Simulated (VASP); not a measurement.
Write the native input for VASP 6.6.1 that does the following.

* Task: relaxation of the atoms
* Functional: PBEsol
* Potentials or basis: VASP PAW PBE potentials, release 64 (Ti_sv, H)
* Cutoff: 520 eV
* k mesh: 11 × 10 × 11
* Occupations: gaussian, width 0.05 eV
* Spin: no spin polarisation
* Further INCAR settings: ALGO = Normal; EDIFF = 1e-06; IBRION = 2; EDIFFG = -0.005; NSW = 60

The structure of TiH lies in POSCAR:

```
TiH
1.0
   -0.0134716900      2.0923692500      2.1213967200
    2.0748228700     -0.0895576400      2.1974826700
    1.9469051200      2.0405374600      0.0383601100
Ti H
1 1
Direct
    0.9953347800      0.0013561700      0.0037762100
    0.5046652200      0.4986438300      0.4962237900
```

The cell comes from a database or a generator and needn't be the stable form of this composition.

The cell isn't the ideal one: cell sheared at random, sigma 0.03, atoms nudged by 0.01 Å.

One way to write it, as run:

INCAR

```
PREC = Accurate
ENCUT = 520
EDIFF = 1E-6
ISMEAR = 0
SIGMA = 0.05
LREAL = False
LASPH = True
NELM = 100
ALGO = Normal
ISIF = 2
LWAVE = False
LCHARG = False
GGA = PS
IBRION = 2
NSW = 60
EDIFFG = -0.005
```

KPOINTS

```
Automatic mesh
0
Gamma
  11 10 11
```

Potentials or basis: VASP PAW PBE potentials, release 64 (Ti_sv, H).

Run with:

```sh
$ cat potpaw_PBE.64/Ti_sv/POTCAR potpaw_PBE.64/H/POTCAR > POTCAR
$ mpirun -np 1 vasp_std > vasp.out
```

Results of the run:

```yaml
Energy_gained_by_relaxing: 0.6 meV/atom
Ionic_steps: 5
Pressure_after_relaxing: -3.2 GPa
Largest_force_after_relaxing: 0.003 eV/Å
Band_gap_on_the_k_mesh: none (metal or under the smearing width)
```

Caveat: the PAW data sets were made with another functional, which shifts forces and pressure a little.

It took 2.5 min on 1 thread of AMD EPYC 9R45 96-Core Processor (Zen 5) (shared host), peak memory 0.22 GiB.
